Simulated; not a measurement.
A frame of InP₃ from dynamics at 1730 K, with the forces (eV/Å) computed on a k mesh in the last three columns. Level of theory: DFT PBE, scalar-relativistic, plane waves, PAW.

Plane waves to 420 eV, a k mesh through Γ of 3×3×3 on the computed 24-atom cell and Fermi–Dirac smearing (0.15 eV); no spin polarisation.

```xyz
24
Lattice="8.324 -0.017 -0.050 -0.017 8.148 0.036 -0.050 0.036 8.242" Properties=species:S:1:pos:R:3:forces:R:3 pbc="T T T"
In    0.534    6.674    5.333   -0.020    0.070   -1.210
In    1.767    2.325    2.058   -1.230   -1.150   -1.420
In    5.915    3.847    3.203    1.130   -0.490   -0.260
In    3.918    5.754    2.755    0.120    0.970   -0.170
In    6.373    0.752    1.892    0.270   -0.070    0.240
In    2.489    7.184    0.548    0.120   -0.480    1.050
P     4.054    1.453    7.945    0.570   -0.160    0.050
P     3.591    1.609    3.586    1.880   -0.770    0.870
P     7.985    4.722    1.493    1.060   -0.050   -0.090
P     2.016    1.748    7.334   -1.590    1.060    0.070
P     6.730    0.754    7.364    0.320   -0.520   -0.070
P     1.572    4.644    2.906   -1.580    0.520   -0.030
P     0.488    0.112    3.049   -0.050    0.110   -0.570
P     0.532    8.174    7.373   -0.800    1.030    0.300
P     3.770    7.680    6.164    1.620    0.230   -0.110
P     4.890    3.485    0.534    0.020    0.140   -0.230
P     1.465    3.505    4.887    0.250   -0.100   -0.370
P     7.399    4.159    5.748   -0.290    0.110    0.040
P     5.286    0.670    4.877   -0.770   -0.400   -0.310
P     2.464    5.334    6.674    0.430    0.330   -0.380
P     6.009    4.787    7.373   -0.070   -0.170    0.130
P     3.692    3.383    4.782   -0.070   -0.030    0.740
P     5.563    6.884    7.639   -1.080    0.850    0.040
P     0.727    4.284    7.221   -0.250   -1.030    1.700
```

Static pressure 0.1 GPa (no kinetic part), no gap on the mesh.

Counting as bonded all pairs within 1.2 times the summed covalent radii:

| atom → neighbour | mean count | mean length (Å) | spread (Å) |
| --- | --- | --- | --- |
| In → In | 1.00 | 3.06 | 0.25 |
| In → P | 3.00 | 2.75 | 0.16 |
| P → In | 1.00 | 2.75 | 0.16 |
| P → P | 1.89 | 2.25 | 0.09 |

Angles between all pairs of such bonds at an atom (mean ± spread): 103 ± 28° at In, 108 ± 23° at P.

Cost: 1 run of about 2.4 core-minutes, on Intel Xeon Processor @ 2.70GHz (shared hosts).